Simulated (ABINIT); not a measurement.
ScS:

```xyz
2
Lattice="0.0000 2.5830 2.5830 2.5830 0.0000 2.5830 2.5830 2.5830 0.0000" Properties=species:S:1:pos:R:3 pbc="T T T"
Sc    2.5830    2.5830    2.5830
S     0.0000    0.0000    0.0000
```

* Program: ABINIT 10.8.3 (patched build)
* Task: single point
* Functional: PBE
* Potentials or basis: JTH PAW PBE v2.0
* Cutoff: 544 eV
* k mesh: 9 × 9 × 9
* Occupations: fermi-dirac, width 0.05 eV
* Spin: no spin polarisation

On this cell: pressure 3.0 GPa; largest force zero by symmetry; band gap on the k mesh none (metal or under the smearing width).

The same run follows on a disturbed copy (atoms moved at random, drawn with an rms of 0.05 Å):

```
CELL_PARAMETERS angstrom
0.00000 2.58300 2.58300
2.58300 0.00000 2.58300
2.58300 2.58300 0.00000
ATOMIC_POSITIONS crystal
Sc 0.49778 0.50233 0.51503
S 0.99759 0.00678 0.99349
```

Problem. What does the disturbed cell give?

Solution. The energy (extrapolated to zero smearing) moves by +9.3 meV/atom; pressure 3.3 GPa; largest force 0.519 eV/Å; band gap on the k mesh none (metal or under the smearing width).

Forces on the atoms (eV/Å):
```
Sc  -0.317 -0.403  0.078
S    0.317  0.403 -0.078
```

Stress tensor (GPa, compression positive):
```
 3.38 -0.07  0.02
-0.07  3.63  0.02
 0.02  0.02  3.01
```

Run times: of two timed runs behind this (PBE single point; inputs of 2 atoms), the shorter took 17 s of wall time and the longer 2.3 min, on one thread of Arm Neoverse V2. Launch command: `abinit run.abi > log 2>&1`. The hosts were shared, so the times are rough.
